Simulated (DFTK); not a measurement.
BaO:

```xyz
2
Lattice="0.0000 2.7500 2.7500 2.7500 0.0000 2.7500 2.7500 2.7500 0.0000" Properties=species:S:1:pos:R:3 pbc="T T T"
Ba    0.0000    0.0000    0.0000
O     2.7500    2.7500    2.7500
```

Program: DFTK 0.8.2. Alike in all runs: no spin polarisation; cell as given; smearing fermi-dirac 0.05 eV.

Problem. Order these runs on this cell by their band gap on the k mesh, lowest first.
A. level r2SCAN; potentials or basis SG15 1.2 (PBE); k mesh 6 × 6 × 6; cutoff (eV) 1225; SCF tolerance on the density 1e-06; SCF solver ScfAndersonSolver; mesh quality not flagged
B. level PBE0; potentials or basis SG15 1.2 (PBE); k mesh 2 × 2 × 2; cutoff (eV) 952; SCF tolerance on the density 1e-05; symmetries used no; mesh quality coarse
C. level PBE; potentials or basis dojo.nc.sr.pbe.v0_4_1.standard.upf (PBE); k mesh 8 × 8 × 8; cutoff (eV) 1143; SCF tolerance on the density 1e-06; mesh quality not flagged

Solution. C (1.94 eV), A (2.31 eV), B (4.01 eV).

Caveats: some runs use coarse meshes; spin-orbit coupling is left out, which moves the levels of the heavy elements; this release of the barium file is off (some runs); the files of the heavy main-group elements may lack f projectors, which makes oxides come out too large (some runs); the program's treatment of exact exchange at zero wave vector lowers gaps by one to five hundredths of an eV on this mesh and cutoff (some runs).

A k mesh can miss the band edges.

Wall time of the runs with 2 atoms in the input: PBE single point, 3.7 min on one thread of AMD EPYC 7R43 (Zen 3); r2SCAN band structure, 5 min on one thread of Intel Xeon Platinum 8488C (Sapphire Rapids); PBE0 single point, 14 min on one thread of Intel Xeon Platinum 8488C (Sapphire Rapids). Launch command: `julia --threads=1 run.jl`. This isn't a like-for-like benchmark. The hosts were shared with other jobs, which can slow a run.
